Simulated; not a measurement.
**Al and its substituted relatives**

Level of theory: DFT PBE+D3(BJ), scalar-relativistic, plane waves, PAW. (420 eV cutoff, 18×18×6 k-mesh, Gaussian smearing of 0.10 eV, no spin polarisation)

Reference structure (relaxed):

```yaml
crystal:
  lattice:
    - [2.81478, 0.00000, 0.00000]
    - [-1.40739, 2.43767, 0.00000]
    - [0.00000, 0.00000, 9.24180]
  atoms:
    - { symbol: Al, position: [0.00000, 0.00000, 0.00000] }
    - { symbol: Al, position: [0.33333, 0.66667, 0.25000] }
    - { symbol: Al, position: [0.00000, 0.00000, 0.50000] }
    - { symbol: Al, position: [0.66667, 0.33333, 0.75000] }
```

Each substitution replaces an element on all its sites; cell and atoms are then relaxed within the symmetry of the start. The crystals needn't be the stable forms of their compositions. Lengths are those of the primitive cell. Mesh and smearing follow each crystal's size and gap, and all runs are without spin polarisation.

Spin-orbit coupling is left out, which matters for the bands and energies of heavy elements.

(1) Give the relaxed structure after Al→Tl.

(2) Give the relaxed structure after Al→In.

Answers

(1)
```yaml
crystal:
  lattice:
    - [3.47029, 0.00000, 0.00000]
    - [-1.73514, 3.00536, 0.00000]
    - [0.00000, 0.00000, 11.26788]
  atoms:
    - { symbol: Tl, position: [0.00000, 0.00000, 0.00000] }
    - { symbol: Tl, position: [0.33333, 0.66667, 0.25000] }
    - { symbol: Tl, position: [0.00000, 0.00000, 0.50000] }
    - { symbol: Tl, position: [0.66667, 0.33333, 0.75000] }
```
It takes space group P6_3/mmc (No. 194, hexagonal). Conventional cell: a = 3.470 Å, b = 3.470 Å, c = 11.268 Å, α = 90.00°, β = 90.00°, γ = 120.00°. Tl (site symmetry -3m) is surrounded by 12 Tl at 3.46 to 3.47 Å. Around Tl (site symmetry -6m2) lie 12 Tl at 3.46 to 3.47 Å.

(2)
```yaml
crystal:
  lattice:
    - [3.32963, 0.00000, 0.00000]
    - [-1.66482, 2.88355, 0.00000]
    - [0.00000, 0.00000, 10.87192]
  atoms:
    - { symbol: In, position: [0.00000, 0.00000, 0.00000] }
    - { symbol: In, position: [0.33333, 0.66667, 0.25000] }
    - { symbol: In, position: [0.00000, 0.00000, 0.50000] }
    - { symbol: In, position: [0.66667, 0.33333, 0.75000] }
```
Symmetry: P6_3/mmc, No. 194, hexagonal system. Conventional cell: a = 3.330 Å, b = 3.330 Å, c = 10.872 Å, α = 90.00°, β = 90.00°, γ = 120.00°. Around In (site symmetry -3m) lie 12 In at 3.33 Å. In (site symmetry -6m2) is surrounded by 12 In at 3.33 Å.

Cost: 5 of the runs behind this (PBE+D3(BJ) cell relaxation; inputs of 4 atoms) needed 17 to 39 s of wall time each (median 22 s), on one thread of Arm Neoverse V2 or Intel Xeon 6975P-C (Granite Rapids). Launch command: `dft run input.yaml --threads 1 --pin off --max-ram 2560MiB --backend cpu --events-out ev --progress --plain --runs-dir out`. The hosts were shared, and the program was a development build.
